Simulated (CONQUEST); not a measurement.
# TiC (Fm-3m) in CONQUEST: reference runs

Aim: a first look at TiC with PBEsol, on the cell as given and on a disturbed one.

Everything below comes from runs of CONQUEST 1.3. Logs are shortened: lines on timing, memory, paths and dates and some standing lists are left out, and cuts for length are marked.

### 1 Starting point

Symmetry: Fm-3m, No. 225, cubic system. The conventional cell has a = 4.331 Å, b = 4.331 Å, c = 4.331 Å, α = 90.00°, β = 90.00°, γ = 90.00°. Around Ti (site symmetry m-3m) lie 6 C at 2.17 Å. C (site symmetry m-3m) is surrounded by 6 Ti at 2.17 Å.

The cell is a database's computed one.

### 2 Single point, PBEsol

Conquest_input reads:

```
IO.Title TiC
IO.Coordinates coords.dat
IO.FractionalAtomicCoords T
IO.Iprint 2
IO.Iprint_init 1
General.NumberOfSpecies 2
General.PseudopotentialType hamann
AtomMove.TypeOfRun static
AtomMove.FullStress T
Grid.GridCutoff 150
DM.SolutionMethod diagon
Diag.MPMesh T
Diag.GammaCentred T
Diag.MPMeshX 9
Diag.MPMeshY 9
Diag.MPMeshZ 6
Diag.kT 0.00183747
minE.SCTolerance 1e-6
SC.MaxIters 100
IO.AtomChargeOutput T
IO.DumpChargeDensity T
IO.DumpESPot T
%block ChemicalSpeciesLabel
1 47.880 Ti
2 12.010 C
%endblock
```

coords.dat reads:

```
    5.7878323138     0.0000000000     0.0000000000
    0.0000000000     5.7878323138     0.0000000000
    0.0000000000     0.0000000000     8.1852309543
4
  0.0000000000   0.0000000000   0.0000000000 1 T T T
  0.5000000000   0.5000000000   0.5000000000 1 T T T
  0.0000000000   0.0000000000   0.5000000000 2 T T T
  0.5000000000   0.5000000000   0.0000000000 2 T T T
```

Potentials or basis: PseudoDojo NC PBEsol, DZP, grid cutoff 150 Ha.

Started as:

```sh
$ OMP_NUM_THREADS=1 Conquest
```

Standard output:

```text
Simulation cell dimensions:     5.7878 a0 x     5.7878 a0 x     8.1852 a0

      Atomic coordinates (a0)
         Atom         X         Y         Z  Species
            1    0.0000    0.0000    0.0000        1
            2    2.8939    2.8939    4.0926        1
            3    0.0000    0.0000    4.0926        2
            4    2.8939    2.8939    0.0000        2

         Monkhorst-Pack mesh:   9 x   9 x   6 gamma-centred
        This calculation includes non-local pseudopotentials,
         with a maximum core radius of      8.22691935

    Job title: TiC
    Job to be run: static calculation

[... 5 lines left out ...]
      Using Fermi-Dirac smearing

    Integration grid size:     32 x   32 x   48

    Integration grid spacing:  0.181 a0 x 0.181 a0 x 0.171 a0

    Number of species:  2
    --------------------------------------------------------
    |   #  mass (au)  Charge (e)  SF Rad (a0)  NSF  Label  |
    --------------------------------------------------------
    |   1     47.880      12.000        8.501   19  Ti     |
    |   2     12.010       4.000        6.511   13  C      |
    --------------------------------------------------------
          SCF tolerance:                 0.00000100
          SCF iterations:               100

    LibXC version:  6. 2. 2
    Using the GGA functional Perdew, Burke & Ernzerhof SOL
    Using the GGA functional Perdew, Burke & Ernzerhof SOL

           radial cut-off to be used is taken to be max PAO cut-off radius for this species:    8.226919

           greatest ang. mom. for making density from PAOs:  2

           radial cut-off to be used is taken to be max PAO cut-off radius for this species:    6.247137

           greatest ang. mom. for making density from PAOs:  2
    Minimum blocs/proc is      768. Maximum blocs/proc is      768
    set_atom_dens: In set_atomic_density, electrons :      32.000000000000
 matrix_size & matrix_size_padH =           64          64

    Screened ion int: energy:     -98.429726862738 Ha

    new_SC_potl: Starting.  Tolerance:  0.10000E-05

    PulayMixSC: Starting Pulay mixing, A_up =  0.500 A_dn =  0.500
    PulayMixSC: Spin non-polarised calculation.
          Harris-Foulkes Energy            :      -130.876740154323983 Ha
          GroundState Energy (E-(1/2)TS)   :      -130.876781658181841 Ha
          Free Energy (E-TS)               :      -130.876823162039727 Ha
          DFT Total Energy                 :      -130.270204033875245 Ha
          Total number of electrons        :        32.000000000000767
    PulayMixSC: Pulay iteration     1 residual:              0.10275E-01
          Harris-Foulkes Energy            :      -130.914981590865068 Ha
          GroundState Energy (E-(1/2)TS)   :      -130.915141834185249 Ha
          Free Energy (E-TS)               :      -130.915302077505430 Ha
          DFT Total Energy                 :      -130.027791391608048 Ha
          Total number of electrons        :        32.000012148658435
    PulayMixSC: Pulay iteration     2 residual:              0.12790E-01
          Harris-Foulkes Energy            :      -130.726628022697298 Ha
          GroundState Energy (E-(1/2)TS)   :      -130.726696884152631 Ha
          Free Energy (E-TS)               :      -130.726765745607963 Ha
          DFT Total Energy                 :      -130.723581017651100 Ha
          Total number of electrons        :        32.000010963819065
    PulayMixSC: Pulay iteration     3 residual:              0.12471E-02
          Harris-Foulkes Energy            :      -130.725421126813359 Ha
          GroundState Energy (E-(1/2)TS)   :      -130.725501710128754 Ha
          Free Energy (E-TS)               :      -130.725582293444148 Ha
          DFT Total Energy                 :      -130.725182409013712 Ha
          Total number of electrons        :        32.000014147290223
    PulayMixSC: Pulay iteration     4 residual:              0.64167E-03
          Harris-Foulkes Energy            :      -130.725347348063394 Ha
          GroundState Energy (E-(1/2)TS)   :      -130.725430068451402 Ha
          Free Energy (E-TS)               :      -130.725512788839382 Ha
          DFT Total Energy                 :      -130.725144745847047 Ha
          Total number of electrons        :        32.000016260823472
    PulayMixSC: Pulay iteration     5 residual:              0.22077E-03
          Harris-Foulkes Energy            :      -130.725272145111120 Ha
          GroundState Energy (E-(1/2)TS)   :      -130.725352190713807 Ha
          Free Energy (E-TS)               :      -130.725432236316522 Ha
          DFT Total Energy                 :      -130.725269507028202 Ha
          Total number of electrons        :        32.000017385139223
    PulayMixSC: Pulay iteration     6 residual:              0.23893E-04
          Harris-Foulkes Energy            :      -130.725272191874950 Ha
          GroundState Energy (E-(1/2)TS)   :      -130.725351933502083 Ha
          Free Energy (E-TS)               :      -130.725431675129244 Ha
          DFT Total Energy                 :      -130.725271973935378 Ha
          Total number of electrons        :        32.000017335981319
    PulayMixSC: Pulay iteration     7 residual:              0.76071E-05
          Harris-Foulkes Energy            :      -130.725271970413928 Ha
          GroundState Energy (E-(1/2)TS)   :      -130.725351625708754 Ha
          Free Energy (E-TS)               :      -130.725431281003580 Ha
          DFT Total Energy                 :      -130.725271970123003 Ha
          Total number of electrons        :        32.000017956868859
    PulayMixSC: Pulay iteration     8 residual:              0.23691E-06
    PulayMixSC: Reached SCF tolerance of  0.23691E-06 after      8 iterations
      | Number of electrons      =        32.000018
      |* band energy as 2Tr[K.H] =       -35.913673976545532 Ha
      |  screened ion-ion energy =       -98.429726862738221 Ha
      |  Ha correction           =         1.070262140415389 Ha
      |  XC correction           =         2.547873999184112 Ha
      | GS Energy as E-(1/2)TS   =      -130.725351625708754 Ha
      | Free Energy as E-TS      =      -130.725431281003580 Ha
      |* Harris-Foulkes energy   =      -130.725271970413928 Ha
      |* DFT total energy        =      -130.725271970123003 Ha
      |  estimated accuracy      =        -0.000000000290925 Ha

    force: Forces on atoms (Ha/a0)
    force:  Atom   X              Y              Z
    force:     1   0.0000000000  -0.0000000000   0.0000000000
    force:     2   0.0000000000  -0.0000000000   0.0000000000
    force:     3  -0.0000000000  -0.0000000000  -0.0000000000
    force:     4  -0.0000000000  -0.0000000000   0.0000000000

    force: Maximum force :        0.00000000(Ha/a0) on atom         1 in z direction
    force: Force Residual:        0.00000000 Ha/a0
    force: Total stress:          4.77354996     0.00000000     0.00000000 GPa
                             0.00000000     4.77354996     0.00000000
                             0.00000000     0.00000000     5.07983320
    force: Average pressure:     -4.87564438 GPa

    force: Finished force
    get_E_and_F: Change in energy during last step of electronic optimisation:  0.22146E-06

    BIBLIOGRAPHY: Please consider citing the following references in the conquest.bib file

    CONQUEST:         Bowler2002pt, Miyazaki2004, Nakata2020
    Basis:            Bowler2019
    DM:               Bowler:2006xr
    Pseudopotentials: Hamann2013, Bowler2019
    XC references from LibXC:
```

Run time: 6.1 min. Hardware: 1 thread of Intel Xeon Platinum 8259CL at 2.50GHz (Skylake/Cascade Lake), shared host; peak memory 0.95 GiB.

Results:

```
Free energy            : -3557.2202 eV
Pressure               : -4.9 GPa
Band gap on the k mesh : none (metal or under the smearing width)
Mulliken charges       : Ti +1.13; C -1.13 e
```

Caveat: Mulliken charges move with the basis; the box holds several primitive cells, so bands are folded and the points are those of the box's own zone; the basis of atomic orbitals isn't converged, which shifts pressures, moduli and gaps; the run breaks the cell's symmetry a little.

### 3 Single point, PBEsol (atoms moved at random, drawn with an rms of 0.05 Å)

Conquest_input, as its differences from that of step 2:

```diff
@@ -20,4 +20,2 @@
 IO.AtomChargeOutput T
-IO.DumpChargeDensity T
-IO.DumpESPot T
 %block ChemicalSpeciesLabel
```

coords.dat reads:

```
    5.7878323138     0.0000000000     0.0000000000
    0.0000000000     5.7878323138     0.0000000000
    0.0000000000     0.0000000000     8.1852309543
4
  0.4946300000   0.4802740000   0.5018080000 1 T T T
  0.9946300000   0.9802740000   0.0018080000 1 T T T
  0.0100860000   0.9884780000   0.4959120000 2 T T T
  0.5100860000   0.4884780000   0.9959120000 2 T T T
```

Potentials or basis: PseudoDojo NC PBEsol, DZP, grid cutoff 150 Ha.

Started as:

```sh
$ OMP_NUM_THREADS=1 Conquest
```

Wall time 6.1 min (1 thread of Intel Xeon Platinum 8259CL at 2.50GHz (Skylake/Cascade Lake), shared host); peak memory 0.94 GiB.

It converged, with:

* Free energy: -3557.1857 eV
* Pressure: -4.3 GPa
* Largest force: 0.597 eV/Å
* Band gap on the k mesh: none (metal or under the smearing width)
* Mulliken charges: Ti +1.13; C -1.13 e

Forces in eV/Å, atoms in the order of the input:
```
Ti   0.482  0.248 -0.250
Ti   0.482  0.248 -0.250
C   -0.470 -0.242  0.256
C   -0.470 -0.242  0.256
```

Levels at points of the mesh, in eV from the Fermi level:
| k point | band 14 | band 15 | band 16 | band 17 | band 18 | band 19 |
| --- | --- | --- | --- | --- | --- | --- |
| (0.00, 0.00, 0.00) | 0.05 | 0.49 | 0.53 | 0.61 | 1.27 | 1.55 |
| (0.00, 0.00, 0.50) | -0.87 | -0.45 | -0.45 | -0.26 | -0.26 | 2.19 |

Caveat: Mulliken charges move with the basis; the box holds several primitive cells, so bands are folded and the points are those of the box's own zone; the basis of atomic orbitals isn't converged, which shifts pressures, moduli and gaps.
